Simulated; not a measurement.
Runs of the program on Nb. The structure is cubic, space group Fm-3m (No. 225). The conventional cell has a = 4.230 Å, b = 4.230 Å, c = 4.230 Å, α = 90.00°, β = 90.00°, γ = 90.00°. Nb (site symmetry m-3m) has 12 Nb at 2.99 Å as nearest neighbours. This isn't the form of Nb at room conditions, which is bcc.

| task | level | cell | pressure (GPa) |
| --- | --- | --- | --- |
| band structure | LDA | as given | (a) |
| band structure | PBEsol | as given | -7.4 |
| band structure | r2SCAN | as given | -2.5 |
| single point | PBEsol | strain_xy = 0 | -7.4 |

Alike in all rows: potentials or basis all-electron LAPW, scalar-relativistic; no spin polarisation; k mesh 11 × 11 × 11; cutoff (eV) 200; smearing fermi-dirac 0.05 eV; basis error allowed 0.001 eV/atom.

Question: Estimate the missing entries.

Answer: (a) -11.0.

Time and hardware: 4 timed runs behind this took 3.5 to 5.2 s of wall time each, on one thread of AMD EPYC 7R13 (Zen 3). The hosts were shared, so the times are rough. The program was a development build.
